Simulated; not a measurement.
**FeClO: relaxation**

input.yaml:

```yaml
crystal:
  lattice:
    - [3.74053734, 0.0, 0.0]
    - [0.0, 7.92993916, 0.0]
    - [0.0, 0.0, 3.29167286]
  atoms:
    - { symbol: Fe, position: [0.0, 0.097, 0.5] }
    - { symbol: Fe, position: [0.5, 0.903, 0.0] }
    - { symbol: O, position: [0.0, 0.917, 0.0] }
    - { symbol: O, position: [0.5, 0.083, 0.5] }
    - { symbol: Cl, position: [0.0, 0.305, 0.0] }
    - { symbol: Cl, position: [0.5, 0.695, 0.5] }
  symmetry: { tolerance: 0.0003 }
kpoints:
  mp_grid: { grid: [5, 3, 6], shift: [0, 0, 0] }
magnetization:
  spin_polarized: false
scf:
  occupations: { method: fermi_dirac }
  max_iter: "yes please"
hamiltonian:
  pseudopotentials: { kind: paw }
  xc: r2scan
basis:
  ecutwfc: 500
output:
  forces: true
  stress: true
  eigenvalues: true
relax:
  max_steps: 40
  cell: {}
```

Launch command:

```bash
dft run input.yaml --threads 1 --pin off --max-ram 2560MiB --backend cpu --events-out ev --progress --plain --runs-dir out
```

Origin of the cell: a database entry, scaled a little.

Output:

```
Error: YAML parse error: error: line 20 column 13: invalid u64
  --> <input>:20:13
   |
18 | scf:
19 |   occupations: { method: fermi_dirac }
20 |   max_iter: "yes please"
   |             ^ invalid u64
21 | hamiltonian:
22 |   pseudopotentials: { kind: paw }
   |
```

Task: Why did it fail?

Result: It holds a value of the wrong type: `scf.max_iter` typed as "yes please". The input was rejected before any iteration.

The run behind this (6 atoms in its input) lasted 0.04 s of wall time on one thread of Intel Xeon Platinum 8488C (Sapphire Rapids). The host was shared, so the time is rough. The program was a development build.
